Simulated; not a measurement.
Geometry optimisation: input, command and trajectory.

```yaml
crystal:
  lattice:
    - [5.7117999112, 5.7117999112, 5.7117999112]
    - [-5.7117999112, -5.7117999112, 5.7117999112]
    - [5.7117999112, -5.7117999112, -5.7117999112]
  atoms:
    - { symbol: Mg, position: [0.25, 0.25, 0.5] }
    - { symbol: Ca, position: [0.5, 0.0, 0.5] }
    - { symbol: Ca, position: [0.25, 0.5, 0.25] }
    - { symbol: Ca, position: [0.5, 0.25, 0.25] }
    - { symbol: Ca, position: [0.75, 0.0, 0.25] }
    - { symbol: Ca, position: [0.75, 0.75, 0.5] }
    - { symbol: Ca, position: [0.0, 0.5, 0.5] }
    - { symbol: Ca, position: [0.25, 1.0, 0.75] }
    - { symbol: Ca, position: [0.25, 0.75, 0.0] }
    - { symbol: Ca, position: [0.5, 0.5, 0.0] }
    - { symbol: Ca, position: [0.75, 0.25, 0.0] }
    - { symbol: Ca, position: [0.0, 0.0, 0.0] }
    - { symbol: Ca, position: [0.0, 0.75, 0.25] }
    - { symbol: Ca, position: [0.5, 0.75, 0.75] }
    - { symbol: Ca, position: [0.75, 0.5, 0.75] }
    - { symbol: Ca, position: [0.0, 0.25, 0.75] }
    - { symbol: S, position: [0.5, 0.25, 0.75] }
    - { symbol: S, position: [0.75, 0.0, 0.75] }
    - { symbol: S, position: [0.5, 0.5, 0.5] }
    - { symbol: S, position: [0.75, 0.25, 0.5] }
    - { symbol: S, position: [0.0, 0.0, 0.5] }
    - { symbol: S, position: [0.0, 0.75, 0.75] }
    - { symbol: S, position: [0.25, 0.5, 0.75] }
    - { symbol: S, position: [0.5, 0.0, 0.0] }
    - { symbol: S, position: [0.5, 0.75, 0.25] }
    - { symbol: S, position: [0.75, 0.5, 0.25] }
    - { symbol: S, position: [0.0, 0.25, 0.25] }
    - { symbol: S, position: [0.25, 0.0, 0.25] }
    - { symbol: S, position: [0.25, 0.75, 0.5] }
    - { symbol: S, position: [0.75, 0.75, 0.0] }
    - { symbol: S, position: [0.0, 0.5, 0.0] }
    - { symbol: S, position: [0.25, 0.25, 0.0] }
  host:
    lattice:
      - [0.0, 2.8558999556, 2.8558999556]
      - [2.8558999556, 0.0, 2.8558999556]
      - [2.8558999556, 2.8558999556, 0.0]
    atoms:
      - { symbol: Ca, position: [0.0, 0.0, 0.0] }
      - { symbol: S, position: [0.5, 0.5, 0.5] }
basis:
  ecutwfc: 420
  xc_grid: 2
kpoints:
  mp_grid: { grid: [2, 2, 2], shift: [0.5, 0.5, 0.5] }
hamiltonian:
  xc: pbe
scf:
  occupations: { method: gaussian, width: 0.01 }
output:
  forces: true
  stress: false
  eigenvalues: true
  charged_corrections:
    defect_position: [0.25, 0.25, 0.5]
    epsilon: [[12.1717, 0.0, 0.0], [0.0, 12.1717, 0.0], [0.0, 0.0, 12.1717]]
relax:
  adjacent_minimum: "off"
  f_tol: 0.025
  max_steps: 45
```

```bash
dft run input.yaml --threads 4 --pin off --max-ram 6144MiB --backend cpu --events-out ev --progress --plain --runs-dir out
```

Level of theory: DFT PBE, scalar-relativistic, plane waves, PAW.

The cell holds a point defect: Mg on a Ca site (a), neutral.

Of 4 frames 3 are shown, positions in Å and forces in eV/Å; the SCF threshold varies from step to step.

```xyz
32
Lattice="5.7118 5.7118 5.7118 -5.7118 -5.7118 5.7118 5.7118 -5.7118 -5.7118" Properties=species:S:1:pos:R:3:forces:R:3 pbc="T T T" step=1 free_energy_over_end_meV_per_atom=3.93
Mg    2.8559   -2.8559    0.0000    0.0000    0.0000    0.0000
Ca    5.7118    0.0000    0.0000   -0.0415   -0.0415    0.0000
Ca    0.0000   -2.8559    2.8559    0.0415    0.0000   -0.0415
Ca    2.8559    0.0000    2.8559    0.0000   -0.0415   -0.0415
Ca    5.7118    2.8559    2.8559    0.0415    0.0000    0.0415
Ca    2.8559   -2.8559    5.7118    0.0000    0.0000    0.0000
Ca    0.0000   -5.7118    0.0000    0.0415    0.0415    0.0000
Ca    0.0000   -8.5677    2.8559   -0.0415    0.0000    0.0415
Ca   -2.8559   -2.8559    5.7118    0.0000    0.0000    0.0000
Ca    0.0000    0.0000    5.7118   -0.0415    0.0415    0.0000
Ca    2.8559    2.8559    5.7118    0.0000    0.0000    0.0000
Ca    0.0000    0.0000    0.0000    0.0415   -0.0415    0.0000
Ca   -2.8559   -5.7118    2.8559    0.0000   -0.0415    0.0415
Ca    2.8559   -5.7118    2.8559    0.0000    0.0415   -0.0415
Ca    5.7118   -2.8559    2.8559   -0.0415    0.0000   -0.0415
Ca    2.8559   -5.7118   -2.8559    0.0000    0.0415    0.0415
S     5.7118   -2.8559    0.0000   -0.4527    0.0000    0.0000
S     8.5677    0.0000    0.0000    0.0000    0.0000    0.0000
S     2.8559   -2.8559    2.8559    0.0000    0.0000   -0.4527
S     5.7118    0.0000    2.8559    0.0000    0.0000    0.0000
S     2.8559   -2.8559   -2.8559    0.0000    0.0000    0.4527
S     0.0000   -8.5677    0.0000    0.0000    0.0000    0.0000
S     2.8559   -5.7118    0.0000    0.0000    0.4527    0.0000
S     2.8559    2.8559    2.8559    0.0000    0.0000    0.0000
S     0.0000   -2.8559    5.7118    0.0000    0.0000    0.0000
S     2.8559    0.0000    5.7118    0.0000    0.0000    0.0000
S     0.0000   -2.8559    0.0000    0.4527    0.0000    0.0000
S     2.8559    0.0000    0.0000    0.0000   -0.4527    0.0000
S     0.0000   -5.7118    2.8559    0.0000    0.0000    0.0000
S     0.0000    0.0000    8.5677    0.0000    0.0000    0.0000
S    -2.8559   -2.8559    2.8559    0.0000    0.0000    0.0000
S     0.0000    0.0000    2.8559    0.0000    0.0000    0.0000
32
Lattice="5.7118 5.7118 5.7118 -5.7118 -5.7118 5.7118 5.7118 -5.7118 -5.7118" Properties=species:S:1:pos:R:3:forces:R:3 pbc="T T T" step=2 free_energy_over_end_meV_per_atom=2.01
Mg    2.8559   -2.8559    0.0000    0.0000    0.0000    0.0000
Ca    5.6921   -0.0197    0.0000   -0.0134   -0.0134    0.0000
Ca    0.0197   -2.8559    2.8362    0.0134    0.0000   -0.0134
Ca    2.8559   -0.0197    2.8362    0.0000   -0.0134   -0.0134
Ca    5.7315    2.8559    2.8756    0.0134    0.0000    0.0134
Ca    2.8559   -2.8559    5.7118    0.0000    0.0000    0.0000
Ca    0.0197   -5.6921    0.0000    0.0134    0.0134    0.0000
Ca   -0.0197   -8.5677    2.8756   -0.0134    0.0000    0.0134
Ca   -2.8559   -2.8559    5.7118    0.0000    0.0000    0.0000
Ca   -0.0197    0.0197    5.7118   -0.0134    0.0134    0.0000
Ca    2.8559    2.8559    5.7118    0.0000    0.0000    0.0000
Ca    0.0197   -0.0197    0.0000    0.0134   -0.0134    0.0000
Ca   -2.8559   -5.7315    2.8756    0.0000   -0.0134    0.0134
Ca    2.8559   -5.6921    2.8362    0.0000    0.0134   -0.0134
Ca    5.6921   -2.8559    2.8362   -0.0134    0.0000   -0.0134
Ca    2.8559   -5.6921   -2.8362    0.0000    0.0134    0.0134
S     5.5601   -2.8559    0.0000    0.3525    0.0000    0.0000
S     8.5677    0.0000    0.0000    0.0000    0.0000    0.0000
S     2.8559   -2.8559    2.7042    0.0000    0.0000    0.3525
S     5.7118    0.0000    2.8559    0.0000    0.0000    0.0000
S     2.8559   -2.8559   -2.7042    0.0000    0.0000   -0.3525
S     0.0000   -8.5677    0.0000    0.0000    0.0000    0.0000
S     2.8559   -5.5601    0.0000    0.0000   -0.3525    0.0000
S     2.8559    2.8559    2.8559    0.0000    0.0000    0.0000
S     0.0000   -2.8559    5.7118    0.0000    0.0000    0.0000
S     2.8559    0.0000    5.7118    0.0000    0.0000    0.0000
S     0.1517   -2.8559    0.0000   -0.3525    0.0000    0.0000
S     2.8559   -0.1517    0.0000    0.0000    0.3525    0.0000
S     0.0000   -5.7118    2.8559    0.0000    0.0000    0.0000
S     0.0000    0.0000    8.5677    0.0000    0.0000    0.0000
S    -2.8559   -2.8559    2.8559    0.0000    0.0000    0.0000
S     0.0000    0.0000    2.8559    0.0000    0.0000    0.0000
32
Lattice="5.7118 5.7118 5.7118 -5.7118 -5.7118 5.7118 5.7118 -5.7118 -5.7118" Properties=species:S:1:pos:R:3:forces:R:3 pbc="T T T" step=4 free_energy_over_end_meV_per_atom=0.00
Mg    2.8559   -2.8559    0.0000    0.0000    0.0000    0.0000
Ca    5.6940   -0.0178    0.0000    0.0212    0.0212    0.0000
Ca    0.0178   -2.8559    2.8381   -0.0212    0.0000    0.0212
Ca    2.8559   -0.0178    2.8381    0.0000    0.0212    0.0212
Ca    5.7296    2.8559    2.8737   -0.0212    0.0000   -0.0212
Ca    2.8559   -2.8559    5.7118    0.0000    0.0000    0.0000
Ca    0.0178   -5.6940    0.0000   -0.0212   -0.0212    0.0000
Ca   -0.0178   -8.5677    2.8737    0.0212    0.0000   -0.0212
Ca   -2.8559   -2.8559    5.7118    0.0000    0.0000    0.0000
Ca   -0.0178    0.0178    5.7118    0.0212   -0.0212    0.0000
Ca    2.8559    2.8559    5.7118    0.0000    0.0000    0.0000
Ca    0.0178   -0.0178    0.0000   -0.0212    0.0212    0.0000
Ca   -2.8559   -5.7296    2.8737    0.0000    0.0212   -0.0212
Ca    2.8559   -5.6940    2.8381    0.0000   -0.0212    0.0212
Ca    5.6940   -2.8559    2.8381    0.0212    0.0000    0.0212
Ca    2.8559   -5.6940   -2.8381    0.0000   -0.0212   -0.0212
S     5.6175   -2.8559    0.0000    0.0235    0.0000    0.0000
S     8.5677    0.0000    0.0000    0.0000    0.0000    0.0000
S     2.8559   -2.8559    2.7616    0.0000    0.0000    0.0235
S     5.7118    0.0000    2.8559    0.0000    0.0000    0.0000
S     2.8559   -2.8559   -2.7616    0.0000    0.0000   -0.0235
S     0.0000   -8.5677    0.0000    0.0000    0.0000    0.0000
S     2.8559   -5.6175    0.0000    0.0000   -0.0235    0.0000
S     2.8559    2.8559    2.8559    0.0000    0.0000    0.0000
S     0.0000   -2.8559    5.7118    0.0000    0.0000    0.0000
S     2.8559    0.0000    5.7118    0.0000    0.0000    0.0000
S     0.0943   -2.8559    0.0000   -0.0235    0.0000    0.0000
S     2.8559   -0.0943    0.0000    0.0000    0.0235    0.0000
S     0.0000   -5.7118    2.8559    0.0000    0.0000    0.0000
S     0.0000    0.0000    8.5677    0.0000    0.0000    0.0000
S    -2.8559   -2.8559    2.8559    0.0000    0.0000    0.0000
S     0.0000    0.0000    2.8559    0.0000    0.0000    0.0000
```

Wall times with 32 atoms in the input: PBE single point, 1.7 s on 4 threads of AMD EPYC 9R45 (Zen 5); PBE relaxation, 23 s on 4 threads (processor not recorded). Each time covers all that its run computed. Some machines were shared with other jobs. The program was a development build.
